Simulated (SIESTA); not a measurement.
## PbI2 under changes of volume

One of the cells (41.788 Å³/atom); the others are scaled copies at fixed shape and fractional positions:

```
CELL_PARAMETERS angstrom
4.55500 0.00000 0.00000
-2.27750 3.94475 0.00000
0.00000 0.00000 6.97700
ATOMIC_POSITIONS crystal
Pb 0.00000 0.00000 0.00000
I 0.66667 0.33333 0.73500
I 0.33333 0.66667 0.26500
```

| Quantity | Value |
| --- | --- |
| Program | SIESTA 5.4.2 |
| Functional | LDA |
| Potentials or basis | PseudoDojo 0.4 standard (LDA files) |
| Basis | DZP (energy shift 0.003 Ry; two zetas on semicore shells) |
| Grid cutoff | 500 Ry |
| Energy shift | 0.003 Ry |
| k mesh | 7 × 7 × 4 |
| Occupations | fermi-dirac, width 0.05 eV |
| Spin | no spin polarisation |

```csv
volume (Å³/atom),energy over the lowest point (meV/atom),pressure (GPa),gap on the mesh (eV),largest force (eV/Å)
39.281,?,?,?,?
40.117,1.09,0.5,2.12,0.301
40.953,0.00,-0.1,2.14,0.185
41.788,2.14,-0.7,2.15,0.078
42.624,7.19,-1.2,2.16,0.021
43.460,14.82,-1.7,2.17,0.113
44.296,24.79,-2.1,2.17,0.198
```

**Question.** What does the run at 39.281 Å³/atom give?

**Answer.** Energy over the lowest point 5.79 meV/atom; pressure 1.3 GPa; gap on the mesh 2.11 eV; largest force 0.427 eV/Å.

Worked out: A Birch-Murnaghan fit of order 3 (a polynomial in V^(-2/3)) to the other rows has its minimum at 40.80 Å³/atom with B0 = V·E''(V) = 31 GPa and B' = 4.4 at fixed shape and positions, which overstates the stiffness. It gives 5.80 meV/atom at 39.281 Å³/atom, against the run's 5.79, and -dE/dV = 1.3 GPa, against 1.3. A straight line through the other rows of the gap, of slope 0.506 eV per unit of ln V (its deformation potential), extrapolates to 2.12 eV, against the run's 2.11.

Energies are extrapolated to zero smearing.

Caveats: spin-orbit coupling is left out, which as a rule narrows the gap of such compounds by several tenths of an eV; an odd mesh through Γ misses points on the zone boundary, where band edges often lie; the basis of atomic orbitals isn't converged, which shifts pressures, moduli and gaps.

Timing: 7 timed runs behind this (LDA single point; inputs of 3 atoms) took 23 to 26 s of wall time each (median 24 s), on one thread of Arm Neoverse V1. Launch command of the longest: `siesta < PbI2.fdf > PbI2.out 2>&1`. The hosts were shared with other jobs, which can slow a run.
